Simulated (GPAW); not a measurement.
The system is TePb.

```
Pb Te
1.0
     0.00000    3.23100    3.23100
     3.23100    0.00000    3.23100
     3.23100    3.23100    0.00000
Pb Te
1 1
Direct
  0.00000 0.00000 0.00000
  0.50000 0.50000 0.50000
```

```yaml
Program: GPAW 26.7.0
Task: relaxation of cell and atoms
Functional: RPBE
Potentials_or_basis: the program's PAW data sets (release 1.2.1) made for this functional
Cutoff: 600 eV
Basis: pw
k_mesh: 7 × 7 × 7
Occupations: fermi-dirac, width 0.05 eV
Spin: no spin polarisation
```

At the start: pressure 3.4 GPa; volume 33.73 Å³/atom.

Q: How do energy, volume and symmetry change on relaxing?

A: Over 4 steps the energy falls by 28.1 meV/atom and the volume is 36.59 Å³/atom (+8.5 %); space group Fm-3m (No. 225, to 0.05 Å).

Step by step:
```tsv
step	energy change (eV)	largest force (eV/Å)	pressure (GPa)	volume (Å³)
1	0.0000	0.0000	3.36	67.46
2	-0.0193	0.0000	2.64	68.49
3	-0.0559	0.0000	0.22	72.76
4	-0.0562	0.0000	0.02	73.18
```

Final structure:
```
Pb Te
1.0
     0.00000    3.31984    3.31984
     3.31984    0.00000    3.31984
     3.31984    3.31984    0.00000
Pb Te
1 1
Direct
  0.00000 0.00000 0.00000
  0.50000 0.50000 0.50000
```

Caveat: the real-space grid changes only in steps as the cell moves.

The RPBE cell relaxation behind this (2 atoms in its input) needed 63 s (wall time) on one thread of Arm Neoverse V2. The host was shared with other jobs, which can slow a run.
